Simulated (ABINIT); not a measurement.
Runs of ABINIT 10.8.3 (patched build) on NbRh. It takes space group P4/mmm (No. 123, tetragonal). Conventional cell: a = 2.842 Å, b = 2.842 Å, c = 3.809 Å, α = 90.00°, β = 90.00°, γ = 90.00°. Around Rh (site symmetry 4/mmm) lie 8 Nb at 2.77 Å and 4 Rh at 2.84 Å. Nb (site symmetry 4/mmm) is surrounded by 8 Rh at 2.77 Å and 4 Nb at 2.84 Å. 

| level | gap on the mesh (eV) | pressure (GPa) |
| --- | --- | --- |
| BLYP | none | (c) |
| PW91 | none | (a) |
| WC | none | 0.3 |
| r2SCAN | none | 3.6 |
| RPBE | none | (b) |
| SCAN | none | 1.0 |
| PBEsol | none | -1.2 |
| AM05 | none | -2.3 |
| LDA | none | -5.9 |
| revPBE | none | 9.5 |

Alike in all rows: task single point; potentials or basis JTH PAW PBE v2.0; no spin polarisation; cell as given; k mesh 9 × 9 × 7; cutoff (eV) 517; smearing fermi-dirac 0.05 eV.

Problem. Estimate the missing entries.

Solution. (a) 7.1; (b) 10.6; (c) 17.1.

Caveats: the PAW data sets were made with another functional, which shifts forces and pressure a little.

A k mesh can miss the band edges, and the runs leave out spin-orbit coupling on Nb, Rh.

A gap of «none» marks a metal or a gap under the smearing width.

Runs at the PBE level aren't shown here.

Run times: 10 timed runs behind this (inputs of 2 atoms) needed 35 s to 2 min of wall time each (median 39 s), on one thread of Arm Neoverse V1. Of these: LDA single point, 35 s; RPBE single point, 36 s; BLYP single point, 38 s; AM05 single point, 40 s; PBEsol single point, 43 s; r2SCAN single point, 2 min. This isn't a like-for-like benchmark. The hosts were shared, so the times are rough.
